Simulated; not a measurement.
**CaSi2: structure types compared**

2 trial structures of CaSi2 are relaxed, then compared.

Method: DFT PBE, scalar-relativistic, plane waves, PAW.

### Step 1. The system as given

Symmetry: P-3m1, No. 164, trigonal system. The conventional cell has a = 3.850 Å, b = 3.850 Å, c = 5.200 Å, α = 90.00°, β = 90.00°, γ = 120.00°. Ca (site symmetry -3m) has 6 Si at 3.04 Å as nearest neighbours. Si (site symmetry 3m) is surrounded by 3 Si at 2.45 Å and 3 Ca at 3.04 Å.

Structure file:

```
Ca Si
1.0
     3.85000    0.00000    0.00000
    -1.92500    3.33420    0.00000
     0.00000    0.00000    5.20000
Ca Si
1 2
Direct
  0.00000 0.00000 0.00000
  0.33333 0.66667 0.40000
  0.66667 0.33333 0.60000
```

This is candidate A: structure reported for this formula (P-3m1, No. 164).

### Step 2. Quick check of gap, pressure and forces (candidate A)

input.yaml

```yaml
crystal:
  lattice:
    - [3.8500009506, 0.0, 0.0]
    - [-1.9250004753, 3.3341986279, 0.0]
    - [0.0, 0.0, 5.2]
  atoms:
    - { symbol: Ca, position: [0.0, 0.0, 0.0] }
    - { symbol: Si, position: [0.3333333333, 0.6666666667, 0.4] }
    - { symbol: Si, position: [0.6666666667, 0.3333333333, 0.6] }
basis:
  ecutwfc: 420
kpoints:
  mp_grid: { grid: [6, 6, 4] }
hamiltonian:
  xc: pbe
scf:
  occupations: { method: gaussian, width: 0.1 }
  lower_state_search: "off"
output:
  forces: true
  stress: true
  eigenvalues: true
```

On the command line:

```console
dft run input.yaml --threads 1 --pin off --max-ram 2560MiB --backend cpu --events-out ev --progress --plain --runs-dir out
```

Standard output, shortened:

```text
Warning: RAYON_NUM_THREADS=1 ignored (pool sized by the plan → 1); use --threads N
[...]
Pseudopotentials: kind: paw
Pseudopotential: Ca, paw, valence charge 10, recommended cutoff 420 eV (normal), Ca.paw
Pseudopotential: Si, paw, valence charge 4, recommended cutoff 420 eV (normal), Si.paw
Functional definition: PBE
[...]
Crystal: 3 atoms, lattice volume = 66.751 Å³
Basis set: ecut = 420 eV, 1301 PW (Γ), exchange–correlation on 54×54×72 points (8 copies of the dense FFT grid, shifted against one another)
Bands: 13, of which v1, the nominal top of the filled ones, is band 9 counted from 1 (8 counted from 0)
Symmetry: 12 space group operations
Space group: P-3m1 (ITA 164), of the structure as read, at distance tolerance 4.1e-5 Å
[...]
SCF converged after 7 iterations
Free energy (F): -3089.474143 eV
[...]
E sigma→0 (E₀):  -3089.473133 eV
Entropy (-TS):   -0.002021 eV (-0.674 meV/atom)
Fermi energy:    7.690403 eV
[...]
--- Forces (eV/Å), atoms counted from 1 ---
  atom   1  Ca     0.00000000    -0.00000000     0.00000000
  atom   2  Si     0.00000000     0.00000000     0.83405045
  atom   3  Si    -0.00000000    -0.00000000    -0.83405045
[...]
--- Stress (GPa, compression-positive) ---
        0.181877      -0.000000      -0.000000
       -0.000000       0.181877       0.000000
       -0.000000       0.000000      -3.851786
  P = ⅓ Tr σ = -1.1627 GPa (-11.627 kbar)
--- Band table (eV; the first three rows and the last of 24) ---
  k-point 0: bands = ["-33.7996", "-14.8961", "-14.7440", "-14.7440", "-3.5957", "3.1142", "5.1593", "6.7141", "6.7141", "9.5750", "10.1625", "10.1625", "10.7221"]
[...]
```

Run time: 0.94 s. Hardware: 1 thread of Intel Xeon 6975P-C (Granite Rapids), shared host; peak memory 0.36 GiB.

The probe gives pressure -1.2 GPa, largest force 0.83 eV/Å, gap on this mesh none (metal). Stress or forces are large, so a loose relaxation on a coarse mesh comes first.

### Step 3. A loose first relaxation (candidate A)

Changes to input.yaml since step 2:

```diff
@@ -22 +22,6 @@
   eigenvalues: true
+relax:
+  adjacent_minimum: "off"
+  f_tol: 0.04
+  max_steps: 70
+  cell: { stress_tol: 0.4 }
```

On the command line:

```console
dft run input.yaml --threads 1 --pin off --max-ram 2560MiB --backend cpu --events-out ev --progress --plain --runs-dir out
```

Standard output:

```text
Warning: RAYON_NUM_THREADS=1 ignored (pool sized by the plan → 1); use --threads N
Engine: dft, x86_64-unknown-linux-gnu
[... 4 set-up lines as earlier in the session ...]
  parameter kappa = 0.804
  parameter beta = 0.06672455060314922
  exchange = pbe_x(kappa = kappa, mu = beta*pi^2/3)
  correlation = pbe_c(beta = beta)
Crystal: 3 atoms, lattice volume = 66.751 Å³
Basis set: ecut = 420 eV, 1301 PW (Γ), exchange–correlation on 54×54×72 points (8 copies of the dense FFT grid, shifted against one another)
Bands: 13, of which v1, the nominal top of the filled ones, is band 9 counted from 1 (8 counted from 0)
[... 2 set-up lines as earlier in the session ...]
k-points: 24 of 144
Non-local potential: Ca, projectors of the file, l = 0: 3, l = 1: 2, l = 2: 2
Non-local potential: Si, projectors of the file, l = 0: 2, l = 1: 2, l = 2: 2
PAW form: soft (Blöchl's): semilocal exchange-correlation on the pseudo side does not see the compensation charge
PAW one-centre angular grid: Ca, 110 points (default); XC on 64 Gauss nodes
PAW one-centre angular grid: Si, 110 points (default); XC on 64 Gauss nodes
Initial density: superposition of atomic densities (neutral atoms: chi_scale 0, normalization atom), corrected by the library's trained network
Initial wavefunctions: pseudopotential atomic-orbital guess
Functional: x = pbe(κ = 0.804, μ = 0.2195149727645171), c = pbe(β = 0.06672455060314922)
SCF iter   1: F=—  HF=-3089.474876 eV  |F-HF|=—  |Δ(HF+E_count)|=         —  Δρ=3.85e-3  dr2=9.57e-3  ethr=1.77e-3  ⟨swp⟩=7.2  Hψ=2242  notcnv=0
preconditioner: auto → none  [metal: Δε(μ)=0.117 eV  Ē_g=6.576 eV  σ=0.100 eV  W_gap=0.48  n_scr=8 (ndim 8)  ℏωp=14.4 eV  f_vac=0.000  D(μ)=0.38/eV (n_scr^D=0)  sad-step TF]
SCF iter   2: F=—  HF=-3089.474455 eV  |F-HF|=—  |Δ(HF+E_count)|=   4.20e-4  Δρ=2.39e-3  dr2=4.06e-3  ethr=5.32e-5  ⟨swp⟩=1.2  Hψ=514  notcnv=0
SCF iter   3: F=—  HF=-3089.474428 eV  |F-HF|=—  |Δ(HF+E_count)|=   2.76e-5  Δρ=5.37e-4  dr2=8.40e-4  ethr=2.25e-5  ⟨swp⟩=2.0  Hψ=402  notcnv=0
SCF iter   4: F=—  HF=-3089.474176 eV  |F-HF|=—  |Δ(HF+E_count)|=   2.51e-4  Δρ=1.65e-4  dr2=5.60e-5  ethr=4.67e-6  ⟨swp⟩=2.0  Hψ=385  notcnv=0
SCF iter   5: F=—  HF=-3089.474145 eV  |F-HF|=—  |Δ(HF+E_count)|=   3.19e-5  Δρ=4.67e-5  dr2=5.30e-6  ethr=3.11e-7  ⟨swp⟩=2.0  Hψ=408  notcnv=0
SCF iter   6: F=—  HF=-3089.474144 eV  |F-HF|=—  |Δ(HF+E_count)|=   9.90e-7  Δρ=2.06e-5  dr2=1.07e-6  ethr=2.95e-8  ⟨swp⟩=2.0  Hψ=357  notcnv=0
SCF iter   7: F=-3089.474143 eV  HF=-3089.474143 eV  |F-HF|=2.17e-8  |Δ(HF+E_count)|=   3.12e-7  Δρ=3.67e-6  dr2=2.74e-8  ethr=5.56e-10  ⟨swp⟩=3.3  Hψ=1200  notcnv=0
the search or the solves at the SCF's close seem to have found levels that the self-consistency loop had missed (the run counts 1). By its estimate they hold under 1e-12 electrons; where the run keeps them, the occupations were computed again with them
SCF 1 converged in 7 iterations: F = -3089.474143 eV  dr2 = 2.74e-8
relax step   1: F+E_penalty+E_count = -3089.47414320 eV  Δ(F+E_penalty+E_count) = +0.000e0 eV  max|allowed force component| = 8.341e-1 eV/Å  Δτ_max = 0.0000 Å  P = -1.163 GPa  Ω = 66.751 Å³  (7 SCF iters, dr2 threshold 1.00e-7 eV, accepted)
Crystal: 3 atoms, lattice volume = 67.029 Å³
Basis set: ecut = 420 eV, 1325 PW (Γ), exchange–correlation on 54×54×72 points (8 copies of the dense FFT grid, shifted against one another)
Initial density: handed on by an earlier stage of this run
Initial wavefunctions: those handed on with the density
iter 1 solved again at ethr=6.97e-5 eV; its pass at ethr=3.10e-3 eV (dr2=1.26e-2 eV) is discarded
SCF iter   1: F=—  HF=-3089.550204 eV  |F-HF|=—  |Δ(HF+E_count)|=         —  Δρ=4.20e-3  dr2=1.28e-2  ethr=6.97e-5  ⟨swp⟩=1.8  Hψ=2545  notcnv=0
preconditioner: auto → none  [insulator: Δε(μ)=0.139 eV  Ē_g=6.752 eV  σ=0.100 eV  W_gap=0.64  n_scr=8 (ndim 8)  ℏωp=14.3 eV  f_vac=0.000  D(μ)=1.15/eV (n_scr^D=2)  ε∞_Penn≈5.5]
SCF iter   2: F=—  HF=-3089.549307 eV  |F-HF|=—  |Δ(HF+E_count)|=   8.97e-4  Δρ=2.02e-3  dr2=2.45e-3  ethr=6.97e-5  ⟨swp⟩=2.0  Hψ=420  notcnv=0
SCF iter   3: F=—  HF=-3089.549405 eV  |F-HF|=—  |Δ(HF+E_count)|=   9.76e-5  Δρ=8.69e-4  dr2=5.56e-4  ethr=1.36e-5  ⟨swp⟩=2.3  Hψ=424  notcnv=0
SCF iter   4: F=—  HF=-3089.549440 eV  |F-HF|=—  |Δ(HF+E_count)|=   3.50e-5  Δρ=1.15e-4  dr2=6.45e-6  ethr=3.09e-6  ⟨swp⟩=2.0  Hψ=398  notcnv=0
SCF iter   5: F=—  HF=-3089.549452 eV  |F-HF|=—  |Δ(HF+E_count)|=   1.25e-5  Δρ=1.31e-5  dr2=1.10e-7  ethr=1.67e-9  ⟨swp⟩=4.6  Hψ=1685  notcnv=0
SCF iter   6: F=-3089.549452 eV  HF=-3089.549452 eV  |F-HF|=4.59e-9  |Δ(HF+E_count)|=   4.43e-8  Δρ=2.85e-6  dr2=5.93e-9  ethr=6.13e-10  ⟨swp⟩=2.2  Hψ=1111  notcnv=0
SCF 2 converged in 6 iterations: F = -3089.549452 eV  dr2 = 5.93e-9
relax step   2: F+E_penalty+E_count = -3089.54945247 eV  Δ(F+E_penalty+E_count) = -7.531e-2 eV  max|allowed force component| = 4.777e-2 eV/Å  Δτ_max = 0.0810 Å  P = -2.315 GPa  Ω = 67.029 Å³  energy of the carried Pulay correction = -2.606e-5 eV  (6 SCF iters, dr2 threshold 3.00e-7 eV, accepted)
Crystal: 3 atoms, lattice volume = 64.674 Å³
Basis set: ecut = 420 eV, 1277 PW (Γ), exchange–correlation on 54×54×72 points (8 copies of the dense FFT grid, shifted against one another)
iter 1 solved again at ethr=1.01e-5 eV; its pass at ethr=3.10e-3 eV (dr2=1.81e-3 eV) is discarded
SCF iter   1: F=—  HF=-3089.569387 eV  |F-HF|=—  |Δ(HF+E_count)|=         —  Δρ=1.23e-3  dr2=1.81e-3  ethr=1.01e-5  ⟨swp⟩=1.8  Hψ=2312  notcnv=0
preconditioner: auto → none  [insulator: Δε(μ)=0.169 eV  Ē_g=6.896 eV  σ=0.100 eV  W_gap=0.72  n_scr=8 (ndim 8)  ℏωp=14.6 eV  f_vac=0.000  D(μ)=0.97/eV (n_scr^D=2)  ε∞_Penn≈5.5]
SCF iter   2: F=—  HF=-3089.568925 eV  |F-HF|=—  |Δ(HF+E_count)|=   4.62e-4  Δρ=6.42e-4  dr2=3.31e-4  ethr=1.01e-5  ⟨swp⟩=2.2  Hψ=427  notcnv=0
SCF iter   3: F=—  HF=-3089.568857 eV  |F-HF|=—  |Δ(HF+E_count)|=   6.78e-5  Δρ=2.69e-4  dr2=5.43e-5  ethr=1.84e-6  ⟨swp⟩=2.0  Hψ=400  notcnv=0
SCF iter   4: F=—  HF=-3089.568851 eV  |F-HF|=—  |Δ(HF+E_count)|=   6.67e-6  Δρ=3.85e-5  dr2=6.42e-7  ethr=3.01e-7  ⟨swp⟩=2.2  Hψ=394  notcnv=0
SCF iter   5: F=-3089.568851 eV  HF=-3089.568851 eV  |F-HF|=1.28e-8  |Δ(HF+E_count)|=   3.87e-7  Δρ=7.80e-6  dr2=1.86e-8  ethr=1.67e-9  ⟨swp⟩=5.4  Hψ=1513  notcnv=0
SCF 3 converged in 5 iterations: F = -3089.568851 eV  dr2 = 1.86e-8
relax step   3: F+E_penalty+E_count = -3089.56885096 eV  Δ(F+E_penalty+E_count) = -1.940e-2 eV  max|allowed force component| = 2.158e-2 eV/Å  Δτ_max = 0.0010 Å  P = -0.134 GPa  Ω = 64.674 Å³  energy of the carried Pulay correction = +1.981e-4 eV  (5 SCF iters, dr2 threshold 3.00e-7 eV, accepted)
Initial wavefunctions: pseudopotential atomic-orbital guess (no wavefunctions were taken with the density)
iter 1 solved again at ethr=1.19e-7 eV; its pass at ethr=3.10e-3 eV (dr2=2.14e-5 eV) is discarded
SCF iter   1: F=—  HF=-3089.568788 eV  |F-HF|=—  |Δ(HF+E_count)|=         —  Δρ=3.77e-5  dr2=1.11e-7  ethr=1.19e-7  ⟨swp⟩=3.1  Hψ=3101  notcnv=0
preconditioner: auto → none  [insulator: Δε(μ)=0.169 eV  Ē_g=6.909 eV  σ=0.100 eV  W_gap=0.71  n_scr=8 (ndim 8)  ℏωp=14.6 eV  f_vac=0.000  D(μ)=0.97/eV (n_scr^D=2)  ε∞_Penn≈5.5]
SCF iter   2: F=—  HF=-3089.568791 eV  |F-HF|=—  |Δ(HF+E_count)|=   3.30e-6  Δρ=1.87e-5  dr2=2.65e-8  ethr=6.15e-10  ⟨swp⟩=2.3  Hψ=515  notcnv=0
SCF iter   3: F=-3089.568791 eV  HF=-3089.568791 eV  |F-HF|=7.64e-11  |Δ(HF+E_count)|=   2.06e-7  Δρ=9.45e-7  dr2=6.55e-10  ethr=1.07e-11  ⟨swp⟩=3.8  Hψ=1568  notcnv=0
SCF 4 converged in 3 iterations: F = -3089.568791 eV  dr2 = 6.55e-10
relax step   4: F+E_penalty+E_count = -3089.56879118 eV  Δ(F+E_penalty+E_count) = +5.978e-5 eV  max|allowed force component| = 2.157e-2 eV/Å  Δτ_max = 0.0000 Å  P = -0.136 GPa  Ω = 64.674 Å³  stress off target by 2.48e-1 GPa  SCF on the basis re-selected at this cell (its energy is not comparable with the rows above)  (3 SCF iters)
basis re-selected at this cell: Δ(F+E_penalty+E_count) = +5.978e-5 eV, ΔP = -0.002 GPa vs the last step (what re-selecting the basis moved, of the pressure what is left beyond the Pulay correction that the steps carried, after the strain that the cell walked since its last selection, with what the two solves' SCF thresholds leave and, on support functions, any second-order correction that the steps lacked; it is no measure of the basis error at this ecutwfc). This SCF's stress stands 2.48e-1 GPa from its target on what of the cell is left free (relax.cell.stress_tol is 4.00e-1 GPa) and its largest allowed force component is 2.16e-2 eV/Å (relax.f_tol is 4.00e-2 eV/Å): within both
SCF converged after 3 iterations
Free energy (F): -3089.568791 eV
Harris-Foulkes:  -3089.568791 eV  (|F-HF|=7.64e-11)
Internal energy: -3089.563933 eV  (E = F + TS)
E sigma→0 (E₀):  -3089.566362 eV
Entropy (-TS):   -0.004858 eV (-1.619 meV/atom)
Fermi energy:    7.917588 eV
--- Per-component energies (eV) ---
  E_band       = -121.083773
  E_kinetic    = 358.878249
  E_local      = -805.795739  (includes V_loc(G=0)·N_el)
  E_nonlocal   = 115.294742
  E_hartree    = 272.597548
  E_xc         = -248.152851
  E_vxc        = -265.426912  (∫ρ·V_xc dr)
  E_paw        = -1883.645972  (= ΣΔE_a)
  E_vpaw       = -69.229493  (= ΣTr[D̂ρ^β])
  E_aug_tail   = 0.000007  (compensation charges beyond the density's cutoff)
  E_ewald      = -898.739918
  E_smearing   = -0.004858  (= −TS)
  E_closure    = 0.000000  (closes the sum)
  Σ components = -3089.568791   (vs F -3089.568791, Δ=0.00e0)
--- Forces (eV/Å), atoms counted from 1 ---
  atom   1  Ca     0.00000000    -0.00000000     0.00000000
  atom   2  Si    -0.00000000     0.00000000     0.02157364
  atom   3  Si     0.00000000    -0.00000000    -0.02157364
  max |Σ_I F_I| component: 1.85e-17 eV/Å
--- Stress (GPa, compression-positive) ---
       -0.247548      -0.000000      -0.000000
        0.000000      -0.247548       0.000000
       -0.000000       0.000000       0.088485
  P = ⅓ Tr σ = -0.1355 GPa (-1.355 kbar)
--- Band table (eV; the first three rows and the last of 24) ---
  k-point 0: bands = ["-33.2761", "-14.3848", "-14.2323", "-14.2323", "-3.5958", "3.9201", "6.0326", "6.3567", "6.3567", "9.0746", "10.0245", "10.0245", "11.2185"]
  k-point 1: bands = ["-33.2760", "-14.3940", "-14.2320", "-14.2320", "-3.4370", "2.7472", "6.4957", "6.4957", "7.6948", "9.1992", "9.2715", "9.2715", "10.8434"]
  k-point 2: bands = ["-33.2758", "-14.4031", "-14.2316", "-14.2316", "-3.2594", "2.0061", "6.6639", "6.6639", "8.8279", "8.8279", "9.2750", "9.9411", "10.0423"]
  k-point 23: bands = ["-33.2644", "-14.3686", "-14.3188", "-14.3188", "-0.2579", "-0.2579", "3.1599", "5.4237", "5.4237", "8.7355", "11.0590", "11.0590", "12.1691"]
--- Relaxed structure (3 steps of the walk, 3 accepted, 1 SCFs on fresh bases) ---
  F+E_penalty+E_count = -3089.56879118 eV   max|allowed force component| = 2.157e-2 eV/Å   (the final SCF, on the basis selected at the relaxed cell)
  cell:  # Å, volume = 64.6744 Å³
    - [3.904127434901629, 0.0, -6.22992997410751e-18]
    - [-1.9520637174508144, 3.381073538236588, 3.1149649870537635e-18]
    - [-8.41444879640661e-18, 1.0204515196633401e-32, 4.899522266459566]
  atoms:
    - { symbol: Ca, position: [1.686922335788799e-34, -5.134480333718359e-35, 8.896017825522087e-19] }
    - { symbol: Si, position: [0.3333333333333333, 0.6666666666666666, 0.4153767300577884] }
    - { symbol: Si, position: [0.6666666666666666, 0.3333333333333333, 0.5846232699422117] }
```

Run time: 3.3 s. Hardware: 1 thread of Intel Xeon 6975P-C (Granite Rapids), shared host; peak memory 0.38 GiB.

Relaxation path:

```
step  energy from step 1 (eV/cell)  largest force component (eV/Å)  pressure (GPa)  volume (Å³)
   1                        0.0000                          0.8340           -1.16        66.75
   2                       -0.0753                          0.0478           -2.31        67.03
   3                       -0.0947                          0.0216           -0.13        64.67
   4                       -0.0946                          0.0216           -0.14        64.67
```

Step 1 is the start. Step 4 repeats the geometry before it on a plane-wave basis chosen anew for that cell, so its energy need not be comparable with the rows above.

|  | before | after | change |
| --- | --- | --- | --- |
| a (Å) | 3.850 | 3.904 | +1.4 % |
| b (Å) | 3.850 | 3.904 | +1.4 % |
| c (Å) | 5.200 | 4.900 | -5.8 % |
| volume (Å³/atom) | 22.25 | 21.56 | -3.1 % |
| shortest distance (Å) | 2.454 | 2.402 | -2.1 % |
| space group (0.01 Å) | P-3m1 | P-3m1 | same |

The run keeps the 12 symmetry operations of the start, so it could not have lowered the symmetry.

[end of part 1 of 3]
